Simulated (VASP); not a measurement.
Crystal: HfSi2.

```
Hf Si
1.0
     1.83600   -7.28500    0.00000
     1.83600    7.28500    0.00000
     0.00000    0.00000    3.64100
Hf Si
2 4
Direct
  0.10600 0.89400 0.25000
  0.89400 0.10600 0.75000
  0.75000 0.25000 0.25000
  0.25000 0.75000 0.75000
  0.44100 0.55900 0.25000
  0.55900 0.44100 0.75000
```

| Property | Result |
| --- | --- |
| Program | VASP 6.6.1 |
| Task | relaxation of cell and atoms |
| Functional | PBE |
| Potentials or basis | VASP PAW PBE potentials, release 64 (Hf, Si) |
| Cutoff | 580 eV |
| k mesh | 8 × 8 × 7 |
| Occupations | fermi-dirac, width 0.05 eV |
| Spin | no spin polarisation |

At the start: pressure 1.3 GPa; volume 16.23 Å³/atom.

Question: Where does the relaxation end?

Answer: Over 9 steps the energy falls by 9.6 meV/atom and the volume is 16.39 Å³/atom (+1.0 %); space group Cmcm (No. 63, to 0.05 Å).

The path:
```tsv
step	energy change (eV)	largest force (eV/Å)	pressure (GPa)	volume (Å³)
1	0.0000	0.6858	1.27	97.40
2	-0.0386	0.3325	-1.52	99.21
3	-0.0386	0.3192	-1.61	99.28
4	-0.0526	0.0355	0.61	97.76
5	-0.0535	0.0400	0.18	98.05
6	-0.0563	0.0613	0.09	98.16
7	-0.0567	0.0967	0.04	98.20
8	-0.0575	0.0421	-0.02	98.29
9	-0.0577	0.0104	-0.08	98.36
```

Final structure:
```
Hf Si
1.0
     1.84132   -7.29172    0.00000
     1.84132    7.29172    0.00000
     0.00000    0.00000    3.66311
Hf Si
2 4
Direct
  0.10544 0.89456 0.25000
  0.89456 0.10544 0.75000
  0.74968 0.25032 0.25000
  0.25032 0.74968 0.75000
  0.44589 0.55411 0.25000
  0.55411 0.44589 0.75000
```

Cost: the PBE cell relaxation behind this (6 atoms in its input) took 21 min of wall time on one MPI rank of Intel Xeon Platinum 8259CL (Skylake/Cascade Lake). The command was `mpirun -np 1 vasp_std > vasp.out`. The host was shared with other jobs.
